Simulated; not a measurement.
## N interstitial in LaB2Rh3

Level of theory: PBE, no spin polarisation, scalar-relativistic; plane waves to 420 eV (PAW set soft_2), k-mesh 4×4×4 shifted by half a step.

The relaxed host crystal (no gap at this level of theory):

```cif
data_structure
_symmetry_space_group_name_H-M 'P 1'
_symmetry_Int_Tables_number 1
_cell_length_a 5.4907
_cell_length_b 5.4907
_cell_length_c 3.1737
_cell_angle_alpha 90.000
_cell_angle_beta 90.000
_cell_angle_gamma 120.000
_cell_volume 82.86
loop_
_atom_site_label
_atom_site_type_symbol
_atom_site_fract_x
_atom_site_fract_y
_atom_site_fract_z
_atom_site_occupancy
La1 La 0.00000 0.00000 0.00000 1
B1 B 0.33333 0.66667 0.00000 1
B2 B 0.66667 0.33333 0.00000 1
Rh1 Rh 0.50000 0.00000 0.50000 1
Rh2 Rh 0.50000 0.50000 0.50000 1
Rh3 Rh 0.00000 0.50000 0.50000 1
```

Supercell of 18 atoms, rows of the matrix [[1,0,-1],[-1,-1,-1],[0,1,-1]] times the cell vectors; N interstitial at (0.083, 0.208, 0.500) in fractions of the cell above. Atoms are relaxed at the host's cell, from a start shaken by 0.05 Å near the defect.

Distances from the added N (Å), by shell of the perfect crystal:

```
shell  perfect crystal  relaxed, charge 0
 1 Rh             1.87               1.95
 2 La             1.87               2.12
 1 Rh             2.03               1.95
  2 B             2.70               2.87
```

```json
{"charge": "0", "gap of the cell on the mesh (eV)": "0.00"}
```

Formation energy of the neutral defect: 2.75 eV, taking atoms from and to the elements' standard states (no corrections for gases), so it belongs to those chemical potentials alone.

Caveats: small supercell, so energies and levels can be off by tenths of an eV; one random start near the defect, so other minima are possible.

Wall-clock times, where recorded: PBE single point (18 atoms), 4.3 s; PBE cell relaxation (6 atoms), 6 s; PBE relaxation (19 atoms), 3.6 min. They ran on 8 threads of Arm Neoverse V1. Launch command: `dft run input.yaml --threads 8 --pin off --max-ram 14336MiB --backend cpu --events-out ev --progress --plain --runs-dir out`. This isn't a like-for-like benchmark. The machines were shared, and the program was a development build.
